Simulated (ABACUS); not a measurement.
Write the native input for ABACUS 3.10.1 that does the following.

- Task: single point
- Functional: PBE
- Potentials or basis: PseudoDojo NC SR 0.4.1 PBE standard
- Cutoff: 1116 eV
- Density cutoff: 4463 eV
- Basis: plane waves
- k mesh: 6 × 6 × 6
- Occupations: fermi-dirac, width 0.05 eV
- Spin: no spin polarisation
- Radial cutoff of the potentials (pseudo_rcut): 7 bohr
- SCF threshold on the density: 1e-08
- Max SCF steps: 100
- Eigensolver: dav
- Mixing: broyden
- Mixing share: 0.7
- Symmetry key: 1
- Bands: 27

Nb3Si:

```
CELL_PARAMETERS angstrom
4.22000 0.00000 0.00000
0.00000 4.22000 0.00000
0.00000 0.00000 4.22000
ATOMIC_POSITIONS crystal
Nb 0.50000 0.50000 0.00000
Nb 0.50000 0.00000 0.50000
Nb 0.00000 0.50000 0.50000
Si 0.00000 0.00000 0.00000
```

One way to write it, as run:

INPUT

```
INPUT_PARAMETERS
suffix              Nb3Si
calculation         scf
basis_type          pw
pseudo_dir          ./
symmetry            1
dft_functional      pbe
ecutwfc             82
pseudo_rcut         7
nspin               1
nbands              27
ks_solver           dav
smearing_method     fd
smearing_sigma      0.00367493
scf_thr             1e-08
scf_nmax            100
mixing_type         broyden
mixing_beta         0.7
cal_force           1
cal_stress          1
kpar                4
```

STRU

```
ATOMIC_SPECIES
Nb 92.9064 Nb.upf
Si 28.0850 Si.upf

LATTICE_CONSTANT
1.8897261246

LATTICE_VECTORS
4.2200000000 0.0000000000 0.0000000000
0.0000000000 4.2200000000 0.0000000000
0.0000000000 0.0000000000 4.2200000000

ATOMIC_POSITIONS
Direct

Nb
0.0
3
0.5000000000 0.5000000000 0.0000000000 1 1 1
0.5000000000 0.0000000000 0.5000000000 1 1 1
0.0000000000 0.5000000000 0.5000000000 1 1 1

Si
0.0
1
0.0000000000 0.0000000000 0.0000000000 1 1 1
```

KPT

```
K_POINTS
0
Gamma
6 6 6 0 0 0
```

Potentials or basis: PseudoDojo NC SR 0.4.1 PBE standard, plane waves.

Launch:

```console
$ OMP_NUM_THREADS=1 mpirun -np 4 abacus > log
```

It gave:

```json
{
  "Pressure": "-15.4 GPa",
  "Band gap on the k mesh": "none (metal or under the smearing width)"
}
```

Caveat: there are fewer bands than atomic start orbitals, so a level may be missed at k points of high symmetry; so large a pressure means that the cell lies far from this level's equilibrium, or that cutoff or potentials fall short.

Wall time 11 s on 4 MPI ranks on Intel(R) Xeon(R) 6975P-C (Granite Rapids) (shared host), peak memory 0.56 GiB a rank.
